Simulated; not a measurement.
**ZrOs: strain energy, fitted**

ZrOs, Pm-3m, a = 3.282 Å. The structure is a COD entry; whether it is the stable form wasn't checked. The program: PBE, PAW, 420 eV, Γ-centred 12×12×12 mesh on 2 atoms, Gaussian smearing 0.10 eV; no spin polarisation. Series: biaxial strain in the a-b plane, c and atoms relaxed; x is the strain in per cent. y is the free energy over the unstrained cell, V0 = 17.680 Å³/atom.

```
x (%) y (meV/atom)
 -3.0             ?
 -2.0         19.06
 -1.0          4.65
  0.0          0.00
  1.0          4.68
  2.0         18.29
  3.0         40.37
```

Task: Fit y = c2 x² + c3 x³ to the other rows, turn c2 into a modulus, and predict the missing energy.

Result: Least squares on the rows shown. y = 4.6575 x² − 0.055785 x³. In eV per unit strain² c2 is 46.57; M is the biaxial modulus (E = M V0 ε²): 46.57 × 160.2 / (17.680) = 422 GPa. At x = -3.0 the fit asked for gives 43.42 meV/atom. The run gave 43.31 meV/atom, so the fit is 0.11 meV/atom too high, within twice the rms miss on the fitted rows (0.07 meV/atom).

Spin–orbit coupling is left out, which can shift energies with elements as heavy as these.

Wall-clock times with 2 atoms in the input, where recorded: PBE single point, 2.9 s; PBE cell relaxation (6 runs), 19 to 25 s each. They ran on one thread (processor not recorded). Each time covers all that its run computed. The program was a development build.
